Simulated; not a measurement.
Input and command of a calculation (plane waves; scalar-relativistic PAW potentials unless the input names others):

```yaml
crystal:
  lattice:
    - [0.0, -2.8338, -2.8338]
    - [0.0, 2.8338, -2.8338]
    - [5.6676, 0.0, 0.0]
  atoms:
    - { symbol: Zn, position: [0.5529324582, 0.4470675418, 0.5] }
    - { symbol: Zn, position: [-0.0529324582, 0.0529324582, 0.0] }
    - { symbol: Se, position: [0.0384352333, 0.5384352333, 0.25] }
    - { symbol: Se, position: [0.4615647667, -0.0384352333, 0.75] }
basis:
  ecutwfc: 420
  ecutrho_ratio: 0
kpoints:
  mp_grid: { grid: [8, 8, 6] }
hamiltonian:
  xc: pbe
scf:
  occupations: { method: gaussian, width: 0.05 }
  max_iter: 50
output:
  forces: true
  eigenvalues: true
  stress: true
```

```bash
dft run input.yaml --threads 2 --pin off --max-ram 5120MiB --backend cpu --events-out ev --progress --plain --runs-dir out
```

**Question.** What is wrong with this input?

**Answer.** The program refuses it, because of a density cutoff too low for products of the waves, which reach up to 4 times the waves' cutoff (basis.ecutrho_ratio: not typed → 0). Without that key it is accepted.

Abridged log:
```
Error: invalid value for `basis.ecutrho_ratio`: must be in [1, 1024]; got 0
```